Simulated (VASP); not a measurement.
TiAl15N16 (a cell with a defect):

```
Ti Al N
1.0
     6.22000    0.00000    0.00000
    -3.11000    5.38668    0.00000
     0.00000    0.00000    9.96000
Ti Al N
1 15 16
Direct
  0.33333 0.16667 0.00000
  0.33333 0.16667 0.50000
  0.33333 0.66667 0.00000
  0.33333 0.66667 0.50000
  0.83333 0.16667 0.00000
  0.83333 0.16667 0.50000
  0.83333 0.66667 0.00000
  0.83333 0.66667 0.50000
  0.16667 0.33333 0.25000
  0.16667 0.33333 0.75000
  0.16667 0.83333 0.25000
  0.16667 0.83333 0.75000
  0.66667 0.33333 0.25000
  0.66667 0.33333 0.75000
  0.66667 0.83333 0.25000
  0.66667 0.83333 0.75000
  0.33333 0.16667 0.19100
  0.33333 0.16667 0.69100
  0.33333 0.66667 0.19100
  0.33333 0.66667 0.69100
  0.83333 0.16667 0.19100
  0.83333 0.16667 0.69100
  0.83333 0.66667 0.19100
  0.83333 0.66667 0.69100
  0.16667 0.33333 0.44100
  0.16667 0.33333 0.94100
  0.16667 0.83333 0.44100
  0.16667 0.83333 0.94100
  0.66667 0.33333 0.44100
  0.66667 0.33333 0.94100
  0.66667 0.83333 0.44100
  0.66667 0.83333 0.94100
```

Base run:

```yaml
Program: VASP 6.6.1
Functional: PBEsol
Potentials_or_basis: VASP PAW PBE potentials, release 64 (Ti_sv, Al, N)
Cutoff: 450 eV
k_mesh: 3 × 3 × 2
Occupations: gaussian, width 0.03 eV
Spin: collinear spin, ferromagnetic start
Hubbard_terms: Ti d U = 3 eV
```

Its results: band gap on the k mesh 0.48 eV, indirect (least direct gap 0.68 eV); largest force 2.899 eV/Å.

Question: The run is repeated on the same cell with these changes: spin from collinear spin, ferromagnetic start to no spin polarisation; further incar settings from LREAL = Auto; ALGO = All; EDIFF = 1e-05; NBANDS = 94; ISYM = 0 to LREAL = Auto; ALGO = Normal; EDIFF = 1e-05; NBANDS = 90. What comes out?

Answer: Band gap on the k mesh none (metal or under the smearing width); largest force 1.945 eV/Å.

Caveats: some runs use coarse meshes; the PAW data sets were made with another functional, which shifts forces and pressure a little; U without spin polarisation on a metal has little footing (some runs).

A k mesh can miss the band edges.

Cost: of two timed runs behind this (PBEsol+U single point; inputs of 32 atoms), the shorter needed 2 min of wall time and the longer 9.1 min, on 4 MPI ranks of Intel Xeon Platinum 8488C (Sapphire Rapids). Launch command: `mpirun -np 4 vasp_std > vasp.out`. The hosts were shared with other jobs.
